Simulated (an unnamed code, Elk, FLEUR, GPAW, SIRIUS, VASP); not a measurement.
## One calculation of MgO, 6 ways

```xyz
2
Lattice="0.0000 2.0970 2.0970 2.0970 0.0000 2.0970 2.0970 2.0970 0.0000" Properties=species:S:1:pos:R:3 pbc="T T T"
Mg    0.0000    0.0000    0.0000
O     2.0970    2.0970    2.0970
```

The cell is a database's computed one, not the measured one.

Alike in all runs: task equation of state; functional PBEsol; k mesh 11 × 11 × 11; occupations fermi-dirac, width 0.05 eV; no spin polarisation; no spin-orbit coupling.

```tsv
program and potentials	plane-wave cutoff (eV)	notes	equilibrium volume (Å³/atom)	bulk modulus (GPa)
FLEUR, all-electron, FLAPW	-	-	9.36	157.3
GPAW, PAW data sets generated for this functional	800	-	9.41	158.1
SIRIUS, PseudoDojo 0.4.1 PBEsol standard (scalar relativistic)	1152	-	9.35	157.4
Elk, all-electron APW+lo, large basis	-	-	9.36	157.2
VASP, PBE PAW files Mg, O, 520 eV	520	potentials made for PBE	9.34	160.4
unnamed code, all-electron LAPW, scalar-relativistic	-	-	9.36	157.3
```

The equilibrium volume spans 9.34 (VASP, PBE PAW files Mg, O, 520 eV) to 9.41 Å³/atom (GPAW, PAW data sets generated for this functional), with all-electron results at 9.36. The bulk modulus spans 157.2 (Elk, all-electron APW+lo, large basis) to 160.4 GPa (VASP, PBE PAW files Mg, O, 520 eV), with all-electron results at 157.2 to 157.3.

The functional is the same throughout but for its coding, so the spread measures potentials, basis and numerics; runs on potential files found faulty are left out.

Timing (inputs of 2 atoms): PBEsol equation of state in the unnamed code, 43 s on one thread. Time covers all that its run computed. The hosts were shared, and the unnamed code was a development build.
